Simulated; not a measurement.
LaMg:

```
La Mg
1.0
     3.96500    0.00000    0.00000
     0.00000    3.96500    0.00000
     0.00000    0.00000    3.96500
La Mg
1 1
Direct
  0.50000 0.50000 0.50000
  0.00000 0.00000 0.00000
```

Base run:

| Property | Result |
| --- | --- |
| Program | unnamed code |
| Functional | PBEsol |
| Potentials or basis | built-in PAW |
| Cutoff | 420 eV |
| Density cutoff | 1680 eV |
| k mesh | 7 × 7 × 7 |
| Occupations | fermi-dirac, width 0.05 eV |
| Spin | no spin polarisation |

Its results: band gap on the k mesh none (metal or under the smearing width); pressure -1.2 GPa.

Task: After a change of settings the same cell gave: band gap on the k mesh none (metal or under the smearing width); pressure -2.6 GPa. Which change was it?
A. functional from PBEsol to LDA; k mesh from 7 × 7 × 7 to 4 × 4 × 4
B. functional from PBEsol to r2SCAN; cutoff from 420 eV to 500 eV; density cutoff from 1680 eV to 2000 eV; k mesh from 7 × 7 × 7 to 4 × 4 × 4
C. spin from no spin polarisation to spin-orbit coupling, no magnetisation; potential files from those of the base run to others of the same set
D. functional from PBEsol to LDA; occupations from fermi-dirac, width 0.05 eV to gaussian, width 0.1 eV

Result: D.

Caveats: the PAW data sets come from PBE, with cores solved anew for the run's functional, which leaves a small shift of forces and pressure.

Not every run made on this cell is shown here.

Cost: 6 timed runs behind this (inputs of 2 atoms) took 1.5 to 18 s of wall time each (median 2.5 s), on 1 to 2 threads of various Arm Neoverse and Intel Xeon processors. Of these: LDA single point, 1.5 s on one thread; PBEsol band structure with spin-orbit coupling, 18 s on 2 threads. Each time covers all that its run computed. The hosts were shared, so the times are rough. The program was a development build.
